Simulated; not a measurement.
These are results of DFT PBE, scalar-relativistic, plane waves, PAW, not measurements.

Structure of YP:

```
CELL_PARAMETERS angstrom
0.00000 2.83505 2.83505
2.83505 0.00000 2.83505
2.83505 2.83505 0.00000
ATOMIC_POSITIONS crystal
Y 0.50000 0.50000 0.50000
P 0.00000 0.00000 0.00000
```

Settings: cutoff 420 eV, Γ-centred mesh 14×14×14 on the computed 2-atom cell, Gaussian smearing of 0.10 eV; no spin polarisation.

Levels along Γ–X–U | K–Γ–L–W–X, in eV from the Fermi level, sorted by energy at each point. Points in fractions of the primitive reciprocal vectors: Γ (0.000 0.000 0.000), X (0.500 0.000 0.500), U (0.625 0.250 0.625), K (0.375 0.375 0.750), L (0.500 0.500 0.500), W (0.500 0.250 0.750).
```
point k (1/Å, with 2π) band 5  band 6  band 7  band 8  band 9  band 10
    Γ             0.000  -10.37    0.38    0.38    0.38    1.51     1.51
    -             0.158  -10.29   -0.41    0.12    0.12    1.36     1.92
    -             0.317  -10.06   -1.54   -0.24   -0.24    1.00     2.39
    -             0.475   -9.77   -2.42   -0.51   -0.51    0.57     2.59
    -             0.633   -9.52   -2.89   -0.65   -0.65    0.16     2.83
    -             0.791   -9.38   -2.94   -0.70   -0.70   -0.17     3.07
    -             0.950   -9.34   -2.75   -0.70   -0.70   -0.37     3.25
    X             1.108   -9.34   -2.63   -0.69   -0.69   -0.44     3.31
    -             1.164   -9.33   -2.63   -0.88   -0.72   -0.26     3.36
    -             1.220   -9.31   -2.62   -1.16   -0.79   -0.01     3.49
    -             1.276   -9.28   -2.60   -1.46   -0.89    0.25     3.70
    -             1.332   -9.23   -2.59   -1.76   -1.01    0.52     3.98
    -             1.388   -9.19   -2.56   -2.06   -1.15    0.81     4.31
    -             1.444   -9.13   -2.53   -2.35   -1.29    1.11     4.56
    U             1.500   -9.08   -2.62   -2.49   -1.42    1.44     4.41
    K             1.500   -9.08   -2.62   -2.49   -1.42    1.44     4.41
    -             1.668   -8.96   -3.24   -2.31   -1.74    2.58     3.87
    -             1.836   -9.00   -3.44   -2.04   -1.86    3.27     3.86
    -             2.004   -9.26   -3.15   -1.75   -1.64    2.69     3.30
    -             2.171   -9.64   -2.43   -1.41   -1.13    2.19     2.75
    -             2.339  -10.01   -1.44   -0.84   -0.54    1.82     2.23
    -             2.507  -10.28   -0.33   -0.11    0.06    1.58     1.76
    Γ             2.675  -10.37    0.38    0.38    0.38    1.51     1.51
    -             2.812  -10.31   -0.11    0.07    0.07    1.63     1.63
    -             2.949  -10.12   -1.00   -0.49   -0.49    1.89     1.89
    -             3.087   -9.84   -1.95   -1.01   -1.01    2.17     2.28
    -             3.224   -9.49   -2.82   -1.44   -1.44    2.46     2.79
    -             3.361   -9.14   -3.55   -1.76   -1.76    2.87     3.37
    -             3.498   -8.85   -4.06   -1.95   -1.95    3.44     3.92
    L             3.635   -8.74   -4.24   -2.02   -2.02    3.96     4.17
    -             3.747   -8.76   -4.18   -2.03   -1.99    3.66     4.14
    -             3.859   -8.80   -4.01   -2.07   -1.94    3.36     3.87
    -             3.971   -8.86   -3.75   -2.13   -1.87    3.15     3.47
    -             4.083   -8.93   -3.41   -2.19   -1.82    3.02     3.12
    -             4.195   -8.99   -3.02   -2.24   -1.85    2.91     2.95
    -             4.306   -9.03   -2.63   -2.27   -2.00    2.88     2.92
    W             4.418   -9.05   -2.29   -2.29   -2.27    2.92     2.92
    -             4.498   -9.06   -2.39   -2.20   -2.15    2.37     3.45
    -             4.577   -9.11   -2.48   -2.02   -1.98    1.81     3.93
    -             4.656   -9.16   -2.54   -1.78   -1.75    1.28     3.88
    -             4.735   -9.23   -2.58   -1.54   -1.41    0.77     3.76
    -             4.814   -9.28   -2.61   -1.26   -1.07    0.29     3.58
    -             4.893   -9.32   -2.62   -0.95   -0.80   -0.14     3.40
    X             4.973   -9.34   -2.63   -0.69   -0.69   -0.44     3.31
```

Cost: 1 run of about 0.31 core-minutes, on Arm Neoverse V1 (shared hosts).